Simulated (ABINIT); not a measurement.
# TaP (I4_1md) in ABINIT: settings compared, part 2 of 2

ABINIT 10.8.3 (patched build).

### Step 4. Single point, HSE06

Input file run.abi:

```
# Pseudopotentials
pp_dirpath "./"
pseudos "73_Ta_13_2.2_2.6_pbe_n_v1.0.psp8, 15_P_5_1.8_1.9_pbe_n_v1.0.psp8"

# Structure
acell 3*1.0 Angstrom
rprim
    -1.6624996000     1.6624996000     5.7006965200
     1.6624996000    -1.6624996000     5.7006965200
     1.6624996000     1.6624996000    -5.7006965200
ntypat 2
znucl 73 15
natom 4
typat 1 1 2 2
xred
     0.7495844200     0.7495844200     0.0000000000
     0.4995844200     0.9995844200     0.5000000000
     0.1664175700     0.1664175700     0.0000000000
     0.9164175700     0.4164175700     0.5000000000

# Plane-wave basis
ecut 14.0

# k points
kptopt 1
ngkpt 3 3 3
nshiftk 1
shiftk 0.0 0.0 0.0

# Exchange and correlation
ixc -428
hyb_mixing_sr 0.15

# Bands and occupations
nband 22
occopt 3
tsmear 0.05 eV

# SCF cycle
nstep 60
toldfe 1.0e-7

# Output
iomode 3
prtwf 0
prtden 0
prteig 0
prtebands 0
```

Potentials or basis: SPMS NC PBE v1.0.

Launch:

```bash
mpirun --bind-to none -np 4 abinit run.abi > log 2>&1
```

run.abo:

```text
.Version 10.8.3 of ABINIT
 Symmetries : space group I4_1 m d (#109); Bravais tI (body-center tetrag.)
================================================================================
 Values of the parameters that define the memory need of the present run
     intxc =       0    ionmov =       0      iscf =       7    lmnmax =       8
     lnmax =       8     mgfft =      40  mpssoang =       4    mqgrid =    3001
     natom =       4  nloc_mem =       1    nspden =       1   nspinor =       1
    nsppol =       1      nsym =       8    n1xccc =    2501    ntypat =       2
    occopt =       3   xclevel =       2
       mpw =        1078          nfft =       64000          nkpt =           6
================================================================================
================================================================================

--------------------------------------------------------------------------------
------------- Echo of variables that govern the present computation ------------
--------------------------------------------------------------------------------
 -outvars: echo values of preprocessed input variables --------
            acell      1.8897261259E+00  1.8897261259E+00  1.8897261259E+00 Bohr
              amu      1.80947900E+02  3.09737620E+01
             ecut      1.40000000E+01 Hartree
   hyb_mixing_sr       1.5000000000E-01
              ixc        -428
         kptrlatt        3    0    0      0    3    0      0    0    3
          kptrlen      1.88500136E+01
            natom           4
            nband          22
          nbandhf          22
            ngfft          40      40      40
             nkpt           6
           nkpthf          27
            nstep          60
             nsym           8
           ntypat           2
           occopt           3
           prtden           0
        prtebands           0
           prteig           0
            prtwf           0
            rprim     -1.6624996000E+00  1.6624996000E+00  5.7006965200E+00
                       1.6624996000E+00 -1.6624996000E+00  5.7006965200E+00
                       1.6624996000E+00  1.6624996000E+00 -5.7006965200E+00
          spgroup         109
           toldfe      1.00000000E-07 Hartree
           tsmear      1.83746611E-03 Hartree
[... 164 lines left out ...]
 Eigenvalues (hartree) for nkpt=   6  k points:
 kpt#   1, nband= 22, wtk=  0.03704, kpt=  0.0000  0.0000  0.0000 (reduced coord)
  -2.24385   -2.24319   -0.98100   -0.97472   -0.97472   -0.96871   -0.96871   -0.96722
  -0.18940   -0.07962    0.07042    0.21738    0.24908    0.24908    0.25262    0.27259
   0.28406    0.28406    0.40024    0.43690    0.45701    0.47809
      occupation numbers for kpt#   1
   2.00000    2.00000    2.00000    2.00000    2.00000    2.00000    2.00000    2.00000
   2.00000    2.00000    2.00000    2.00000    2.00000    2.00000    2.00000    2.00000
   2.00000    2.00000    0.00000    0.00000    0.00000    0.00000
 prteigrs : prtvol=0 or 1, do not print more k-points.

--- !EnergyTerms
iteration_state     : {dtset: 1, }
comment             : Components of total free energy in Hartree
kinetic             :  3.96953385145688E+01
hartree             :  1.98677204176741E+01
xc                  : -3.17771833244967E+01
Ewald energy        : -1.08453568890419E+02
psp_core            :  8.23051804855949E+00
local_psp           : -6.04528765431023E+01
non_local_psp+x     : -1.20647296555793E+01
internal            : -1.44954781432795E+02
'-kT*entropy'       : -3.81426731772399E-05
total_energy        : -1.44954819575468E+02
...

--- !EnergyTermsDC
iteration_state     : {dtset: 1, }
comment             : '"Double-counting" decomposition of free energy'
band_energy         : -1.76342947998698E+01
Ewald energy        : -1.08453568890419E+02
psp_core            :  8.23051804855949E+00
xc_dc               : -2.70981071803410E+01
internal            : -1.44955452822070E+02
'-kT*entropy'       : -3.81426731772399E-05
total_energy_dc     : -1.44955490964744E+02
...

 Cartesian components of stress tensor (hartree/bohr^3)
  sigma(1 1)=  2.13276026E-05  sigma(3 2)=  0.00000000E+00
  sigma(2 2)=  2.13276026E-05  sigma(3 1)=  0.00000000E+00
  sigma(3 3)=  2.46216168E-05  sigma(2 1)=  0.00000000E+00

-Cartesian components of stress tensor (GPa)         [Pressure= -6.5978E-01 GPa]
- sigma(1 1)=  6.27479732E-01  sigma(3 2)=  0.00000000E+00
- sigma(2 2)=  6.27479732E-01  sigma(3 1)=  0.00000000E+00
- sigma(3 3)=  7.24392977E-01  sigma(2 1)=  0.00000000E+00

== END DATASET(S) ==============================================================
================================================================================

 -outvars: echo values of variables after computation  --------
            acell      1.8897261259E+00  1.8897261259E+00  1.8897261259E+00 Bohr
           etotal     -1.4495481958E+02
            fcart      1.3517158297E-19  2.6751365721E-20 -1.2496704067E-03
                       1.3517158297E-19  2.6751365721E-20 -1.2496704067E-03
                      -1.9441426154E-19 -3.0283447879E-19  1.2496704067E-03
                      -7.5928904399E-20  2.4933174735E-19  1.2496704067E-03
            rprim     -1.6624996000E+00  1.6624996000E+00  5.7006965200E+00
                       1.6624996000E+00 -1.6624996000E+00  5.7006965200E+00
                       1.6624996000E+00  1.6624996000E+00 -5.7006965200E+00
           strten      2.1327602586E-05  2.1327602586E-05  2.4621616832E-05
                       0.0000000000E+00  0.0000000000E+00  0.0000000000E+00
           xangst      4.9611348427E-17 -3.1431861291E-17  8.5463065891E+00
                       1.6624996000E+00  0.0000000000E+00  5.6959583291E+00
                      -7.2347418226E-17  7.6383502745E-17  1.8973921243E+00
                       1.1750094465E-16  1.6624996000E+00  4.7477403843E+00
             xred      7.4958442000E-01  7.4958442000E-01  5.4675162436E-18
                       4.9958442000E-01  9.9958442000E-01  5.0000000000E-01
                       1.6641757000E-01  1.6641757000E-01  1.2138602977E-18
                       9.1641757000E-01  4.1641757000E-01  5.0000000000E-01
 Calculation completed.
```

What came out:

- Free energy: -3944.4216 eV
- Largest force: 0.064 eV/Å
- Band gap on the k mesh: 0.56 eV, indirect (least direct gap 0.82 eV)
- Valence electrons inside the program's atomic spheres: Ta 9.22; P 2.91

Forces in eV/Å, atoms in the order of the input:
```
Ta   0.000  0.000 -0.064
Ta   0.000  0.000 -0.064
P    0.000  0.000  0.064
P    0.000  0.000  0.064
```

Caveat: the k mesh is coarse (spacing up to 0.89 Å⁻¹), so the values aren't converged, least of all with exact exchange; exact exchange is summed on a coarse mesh, which widens gaps by tenths of an eV; the cutoff is too short for stress, so the log's stress isn't used; Libxc's HSE differs a little from that of other programs; the potentials were made for another functional, which shifts forces and pressure; spin-orbit coupling is left out, which moves the levels of the heavy elements; an odd mesh through Γ misses points on the zone boundary, where band edges often lie.

### Step 5. Single point, PBE

Input file run.abi:

```
# Pseudopotentials
pp_dirpath "./"
pseudos "Ta.upf, P.upf"

# Structure
acell 3*1.0
rprim
    -3.1416689263     3.1416689263    10.7727551424
     3.1416689263    -3.1416689263    10.7727551424
     3.1416689263     3.1416689263   -10.7727551424
ntypat 2
znucl 73 15
natom 4
typat 1 1 2 2
xred
     0.7495844200     0.7495844200     0.0000000000
     0.4995844200     0.9995844200     0.5000000000
     0.1664175700     0.1664175700     0.0000000000
     0.9164175700     0.4164175700     0.5000000000

# Plane-wave basis
ecut 26.0

# k points
kptopt 1
ngkpt 8 8 8
nshiftk 1
shiftk 0.0 0.0 0.0

# Exchange and correlation
ixc 11

# Bands and occupations
nband 22
occopt 3
tsmear 0.00183747

# SCF cycle
nstep 100
tolvrs 1.0e-10

# Output
iomode 3
prtwf 0
prteig 0
prtebands 0
enunit 2
prtden 1
prtvha 1
prtvclmb 1
prtpot 1
prtelf 1
```

Potentials or basis: PseudoDojo NC SR PBE v0.4.1 standard.

Launch:

```bash
mpirun --bind-to none -np 4 abinit run.abi > log 2>&1
```

run.abo:

```text
.Version 10.8.3 of ABINIT
 Symmetries : space group I4_1 m d (#109); Bravais tI (body-center tetrag.)
================================================================================
 Values of the parameters that define the memory need of the present run
     intxc =       0    ionmov =       0      iscf =       7    lmnmax =       8
     lnmax =       8     mgfft =      54  mpssoang =       4    mqgrid =    3001
     natom =       4  nloc_mem =       1    nspden =       1   nspinor =       1
    nsppol =       1      nsym =       8    n1xccc =    2501    ntypat =       2
    occopt =       3   xclevel =       2
       mpw =        2716          nfft =      157464          nkpt =          59
================================================================================
================================================================================

--------------------------------------------------------------------------------
------------- Echo of variables that govern the present computation ------------
[... 257 lines left out ...]
 -outvars: echo values of variables after computation  --------
            acell      1.0000000000E+00  1.0000000000E+00  1.0000000000E+00 Bohr
           etotal     -1.4419687152E+02
            fcart      2.3886812301E-20 -3.0323296324E-20 -2.6214207058E-04
                      -4.5133966013E-20 -4.5133966013E-20 -2.6214207058E-04
                       7.9644355170E-20  7.9644355170E-20  2.6214207058E-04
                      -5.8397201457E-20 -4.1870928331E-21  2.6214207058E-04
            rprim     -3.1416689263E+00  3.1416689263E+00  1.0772755142E+01
                       3.1416689263E+00 -3.1416689263E+00  1.0772755142E+01
                       3.1416689263E+00  3.1416689263E+00 -1.0772755142E+01
           strten     -5.7827446867E-05 -5.7827446867E-05 -4.7265891812E-05
                       0.0000000000E+00  0.0000000000E+00  0.0000000000E+00
           xangst     -6.9652854341E-17  1.6359789725E-16  8.5463065833E+00
                       1.6624995989E+00  6.7073588659E-17  5.6959583252E+00
                       7.7282842829E-18  1.3128747076E-17  1.8973921230E+00
                       0.0000000000E+00  1.6624995989E+00  4.7477403811E+00
             xred      7.4958442000E-01  7.4958442000E-01  2.8254155059E-17
                       4.9958442000E-01  9.9958442000E-01  5.0000000000E-01
                       1.6641757000E-01  1.6641757000E-01  6.2727928995E-18
                       9.1641757000E-01  4.1641757000E-01  5.0000000000E-01
 Calculation completed.
```

What came out:

```yaml
Free_energy: -3923.7968 eV
Pressure: 1.6 GPa
Largest_force: 0.013 eV/Å
Band_gap_on_the_k_mesh: none (metal or under the smearing width)
Valence_electrons_inside_the_program's_atomic_spheres: Ta 9.25, 9.24; P 2.91, 2.92
```

Forces on the atoms (eV/Å):
```
Ta   0.000  0.000 -0.013
Ta   0.000  0.000 -0.013
P    0.000  0.000  0.013
P    0.000  0.000  0.013
```

### Step 6. Overview

```tsv
level	potentials or basis	k mesh	cutoff (eV)	share of exact exchange	most SCF steps	mesh quality	gap on the mesh (eV)	largest force (eV/Å)
HSE06	SPMS NC PBE v1.0	3 × 3 × 3	381	0.25	60	coarse	0.61	0.06
HSE06	SPMS NC PBE v1.0	3 × 3 × 3	381	0.05	60	coarse	0.51	0.07
HSE06	SPMS NC PBE v1.0	3 × 3 × 3	381	0.15	60	coarse	0.56	0.06
PBE	PseudoDojo NC SR PBE v0.4.1 standard	8 × 8 × 8	707	-	-	not flagged	none	0.01
```

Alike in all rows: task single point; no spin polarisation; cell as given; smearing fermi-dirac 0.05 eV.

Caveats: some runs use coarse meshes; exact exchange is summed on a coarse mesh, which widens gaps by tenths of an eV (some runs); Libxc's HSE differs a little from that of other programs (some runs); the potentials were made for another functional, which shifts forces and pressure (some runs); spin-orbit coupling is left out, which moves the levels of the heavy elements (some runs); an odd mesh through Γ misses points on the zone boundary, where band edges often lie (some runs).

Total energies depend on the potentials used, so only differences within one code and one set of settings carry meaning.
